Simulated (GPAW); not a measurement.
Runs of GPAW 26.7.0 on KF (Carobbiite). The structure is cubic, space group Fm-3m (No. 225). The conventional cell has a = 5.344 Å, b = 5.344 Å, c = 5.344 Å, α = 90.00°, β = 90.00°, γ = 90.00°. Around K (site symmetry m-3m) lie 6 F at 2.67 Å. F (site symmetry m-3m) has 6 K at 2.67 Å as nearest neighbours. 

```tsv
task	level	potentials or basis	cell	k mesh	cutoff (eV)	smearing	response ecut	response k mesh	response bands	kernels	coarser k mesh	gap on the mesh (eV)	pressure (GPa)
dielectric tensor	LDA	the program's PAW data sets (release 1.2.1) made for this functional, pw	as given	7 × 7 × 7	600	fermi-dirac 0.001 eV	80 eV	22 × 22 × 22	28	["RPA", "ALDA", "LR0.2"]	15 × 15 × 15	5.80	-
relaxation of cell and atoms	PBEsol	PAW data sets generated in the run's folder for this functional, pw	relaxed to 10 GPa	9 × 9 × 9	800	fermi-dirac 0.05 eV	-	-	-	-	-	7.28	9.9
relaxation of cell and atoms	PBEsol	PAW data sets generated in the run's folder for this functional, pw	relaxed to 20 GPa	9 × 9 × 9	800	fermi-dirac 0.05 eV	-	-	-	-	-	(b)	20.0
relaxation of cell and atoms	PBEsol	PAW data sets generated in the run's folder for this functional, pw	relaxed to 30 GPa	9 × 9 × 9	800	fermi-dirac 0.05 eV	-	-	-	-	-	7.76	30.0
relaxation of cell and atoms	PBEsol+D4	PAW data sets generated in the run's folder for this functional, pw	relaxed	9 × 9 × 9	800	fermi-dirac 0.05 eV	-	-	-	-	-	(a)	0.2
```

Alike in all rows: no spin polarisation.

Question: Fill in the values left out.

Answer: (a) 6.36; (b) 7.85.

Caveats: the real-space grid changes only in steps as the cell moves (some runs); an odd mesh through Γ misses points on the zone boundary, where band edges often lie (some runs); the long-wavelength limit can be off by a per cent or two (some runs).

Runs at the PBE level aren't shown here.

Cost: 5 timed runs behind this (inputs of 2 atoms) took 41 s to 3.6 min of wall time each (median 42 s), on one thread of Arm Neoverse V1 or Intel Xeon 6975P-C (Granite Rapids). Among them: PBEsol cell relaxation (3 runs), 41 to 42 s each; PBEsol+D4 cell relaxation, 1.8 min. This isn't a like-for-like benchmark. The hosts were shared with other jobs, which can slow a run.
